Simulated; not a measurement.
Crystal: CoCN.

```
CELL_PARAMETERS angstrom
1.40199 0.80944 3.60704
-1.40199 0.80944 3.60704
0.00000 -1.61888 3.60704
ATOMIC_POSITIONS crystal
Co 0.00250 0.00250 0.00250
N 0.56183 0.56183 0.56183
C 0.44488 0.44488 0.44488
```

The cell comes from a database or a generator and needn't be the stable form of this composition.

Base run:

| Property | Result |
| --- | --- |
| Program | unnamed code |
| Functional | PBEsol |
| Potentials or basis | all-electron LAPW, scalar-relativistic |
| Cutoff | 644 eV (chosen from the basis error) |
| Basis error allowed | 0.002 eV/atom |
| k mesh | 11 × 11 × 11 |
| Occupations | fermi-dirac, width 0.05 eV |
| Spin | collinear spin, ferromagnetic start |
| Starting moments | [2.0, 0.0, 0.0] μB |
| Hubbard terms | Co d U = 6 eV |

Its results: band gap on the k mesh 0.16 eV, indirect (least direct gap 0.36 eV); pressure 19.3 GPa; net moment 1.99 μB per cell; site moments Co +1.58; N +0.09; C +0.04 μB; largest force 5.573 eV/Å.

Q: The run is repeated on the same cell with these changes: hubbard terms from Co d U = 6 eV to Co d U = 8 eV. What comes out?

A: Band gap on the k mesh 0.15 eV, indirect (least direct gap 0.23 eV); pressure 25.6 GPa; net moment 2.00 μB per cell; site moments Co +1.60; N +0.07; C +0.03 μB; largest force 6.870 eV/Å.

Caveats: the magnetic state may not be the lowest; U is the effective U less J, on atomic orbitals that reach past the spheres; an odd mesh through Γ misses points on the zone boundary, where band edges often lie; a cell with one magnetic atom can't hold antiferromagnetic order, which such compounds often take; forces of over 1 eV/Å show positions far from the minimum, so gaps and moduli don't describe the material at rest.

Cost: of two timed runs behind this (inputs of 3 atoms), the shorter needed 4.6 min of wall time and the longer 4.9 min, on 4 threads of Arm Neoverse V2. Launch command: `dft run input.yaml --threads 4 --pin off --max-ram 12288MiB --backend cpu --events-out ev --progress --plain --runs-dir out`. The hosts were shared with other jobs. The program was a development build.
